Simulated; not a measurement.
**Calculated O-17 NMR of the central transition for V2O5**

Cell: a refined structure from the COD, ions relaxed with PBE at fixed cell.

Space group P2_1/m (No. 11); a = 6.2846, b = 3.5718, c = 7.1140 Å, β = 90.07°.

```csv
site,Wyckoff,site symmetry,x,y,z
V1,2e,m,0.8047,0.7500,0.0989
V3,2e,m,0.2564,0.7500,0.2800
O5,2e,m,0.4402,0.2500,0.8242
O7,2e,m,0.1464,0.7500,0.9665
O9,2e,m,0.3209,0.7500,0.4935
O11,2e,m,0.9616,0.7500,0.3002
O13,2e,m,0.2600,0.2500,0.1953
```

One atom of each set is listed.

Method: Kohn–Sham DFT, PBE, plane waves and PAW (field gradients read without the response of the frozen cores, which leaves them typically 4 to 6 % off), scalar-relativistic, 420 eV cutoff, Γ-centred 4×6×3 k-points, Fermi–Dirac smearing 0.02 eV.

O-17 has I = 5/2 and Q = -25.58 mb (Pyykkö 2018); at 35.2 T its Larmor frequency is ν₀ = 203.3 MHz. Only the quadrupole interaction is simulated: positions count from each site's isotropic chemical shift, and J coupling is left out, as are shift anisotropy and dipolar coupling, which fast spinning averages.

Task: Simulate the second-order pattern (fast magic-angle spinning, Gaussian broadening 0.02 kHz) of site O7 (4 V at 1.87–2.35 Å).

Result: The calculation gives C_Q = -3.31 MHz and η = 0.21, so ν_Q = 0.497 MHz and the centre of gravity lies at -1.61 ppm (-0.328 kHz).

offset (kHz), height and a bar:
```
  -0.8510          0 
  -0.8244          1 
  -0.7979          7 ##
  -0.7713          7 ##
  -0.7448          7 ##
  -0.7182          7 ##
  -0.6916          8 ##
  -0.6651          8 ##
  -0.6385          8 ##
  -0.6120          9 ###
  -0.5854          9 ###
  -0.5588         24 #######
  -0.5323         46 ##############
  -0.5057         58 #################
  -0.4791         88 ###########################
  -0.4526         76 #######################
  -0.4260         61 ##################
  -0.3995         55 #################
  -0.3729         53 ################
  -0.3463         52 ################
  -0.3198         52 ################
  -0.2932         53 ################
  -0.2667         56 #################
  -0.2401         60 ##################
  -0.2135         67 ####################
  -0.1870         86 ##########################
  -0.1604        100 ##############################
  -0.1338         74 ######################
  -0.1073         62 ###################
  -0.0807         42 #############
  -0.0542          3 #
  -0.0276          0
```

The relaxation (7 steps) took 2.1 min of wall time (2.1 min of CPU time) and 0.62 GiB at its peak, on 1 thread of Intel Xeon Platinum 8259CL CPU @ 2.50GHz (Skylake/Cascade Lake) (x86_64; 16 cores open to the job, memory cap 3.0 GiB, no GPU), a shared host with a load of 0.3 a core.
